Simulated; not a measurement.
Runs of the program on Cr. Symmetry: P6_3/mmc, No. 194, hexagonal system. The conventional cell has a = 2.714 Å, b = 2.714 Å, c = 4.410 Å, α = 90.00°, β = 90.00°, γ = 120.00°. Cr (site symmetry -6m2) has 12 Cr at 2.71 Å as nearest neighbours. This isn't the form of Cr at room conditions, which is bcc.

```csv
task,level,spin,U,cell,cutoff (eV),smearing,basis error allowed,gap on the mesh (eV),pressure (GPa),moment (μB)
single point,PBE,"collinear, ferromagnetic start",-,as given,255,gaussian 0.02 eV,0.001 eV/atom,none,-25.6,1.74
density of states,LDA+U,"collinear, program default start",Cr d U = 5.3 eV,as given,254,gaussian 0.01 eV,0.001 eV/atom,none,54.8,9.39
single point,PBE,"collinear, ferromagnetic start",-,as given,255,fermi-dirac 0.05 eV,0.001 eV/atom,none,(a),1.73
single point,PBE,"collinear, ferromagnetic start",-,"atoms moved at random, drawn with an rms of 0.05 Å",265,fermi-dirac 0.05 eV,0.001 eV/atom,none,-25.0,1.83
```

Alike in all rows: potentials or basis all-electron LAPW, scalar-relativistic; k mesh 11 × 11 × 6.

Question: Estimate the missing entries.

Answer: (a) -25.5.

Caveats: so large a pressure means that the cell lies far from this level's equilibrium, or that cutoff or potentials fall short (some runs); the magnetic state may not be the lowest (some runs); the pressure on the cell as given is tens of GPa (some runs); U is the effective U less J, on atomic orbitals that reach past the spheres (some runs); the U is typed as a test and isn't derived for this compound (some runs).

A gap of «none» marks a metal or a gap under the smearing width.

Cost: 4 timed runs behind this (inputs of 2 atoms) took 24 s to 3 min of wall time each, on 2 threads of Arm Neoverse V2 or Intel Xeon at 2.7 GHz. Launch command: `dft run input.yaml --threads 2 --pin off --max-ram 6144MiB --backend cpu --events-out ev --progress --plain --runs-dir out`. The hosts were shared, so the times are rough. The program was a development build.
